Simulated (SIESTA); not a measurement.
**ZnS (Wurtzite-2H) in SIESTA: the effect of strain zz**

The system is ZnS (Wurtzite-2H).

```xyz
4
Lattice="3.8110 0.0000 0.0000 -1.9055 3.3004 0.0000 0.0000 0.0000 5.9846" Properties=species:S:1:pos:R:3 pbc="T T T"
Zn    1.9055    1.1001    2.9923
Zn    0.0000    2.2003    0.0000
S     1.9055    1.1001    5.2964
S     0.0000    2.2003    2.3041
```

The cell isn't the ideal one: cell strained along z.

Alike in all runs:

| Item | Value |
| --- | --- |
| Program | SIESTA 5.4.2 |
| Task | band structure |
| Functional | PBE |
| Potentials or basis | PseudoDojo 0.4 standard (PBE files) |
| Basis | DZP (energy shift 0.003 Ry; two zetas on semicore shells) |
| Grid cutoff | 800 Ry |
| Energy shift | 0.003 Ry |
| k mesh | 8 × 8 × 5 |
| Occupations | fermi-dirac, width 0.05 eV |
| Spin | no spin polarisation |

| strain zz | gap on the mesh (eV) | pressure (GPa) | largest force (eV/Å) |
| --- | --- | --- | --- |
| -0.04 | 2.78 | 6.5 | 0.01 |
| -0.02 | 2.70 | 4.7 | 0.21 |
| -0.01 | 2.66 | 3.7 | 0.29 |
| 0 | 2.62 | 3.1 | 0.36 |
| 0.01 | 2.57 | 2.3 | 0.40 |
| 0.02 | 2.52 | 1.7 | 0.44 |
| 0.04 | ? | ? | ? |

**Question.** What does the run with strain zz 0.04 give?

**Answer.** gap on the mesh 2.37 eV; pressure 0.6 GPa; largest force 0.48 eV/Å.

Worked out: A straight line through the other rows of the gap on the mesh, of slope -4.3 eV per unit of strain zz, extrapolates to 2.44 eV, against the run's 2.37. A parabola through the other rows of the pressure, of slope -47 GPa per unit of strain zz there, extrapolates to 0.6 GPa, against the run's 0.6. A parabola through the other rows of the largest force, of slope -0.224 eV/Å per unit of strain zz there, extrapolates to 0.46 eV/Å, against the run's 0.48.

Caveats: short orbitals over semicore shells can move pressures by several GPa; the valence orbitals were made in a potential fitted to the semicore shell under them, which widens gaps by tenths of an eV or more; the basis of atomic orbitals isn't converged, which shifts pressures, moduli and gaps.

Cost: 7 timed runs behind this (PBE band structure; inputs of 4 atoms) took 41 to 46 s of wall time each (median 45 s), on one thread of Intel Xeon Platinum 8375C (Ice Lake). The hosts were shared, so the times are rough.
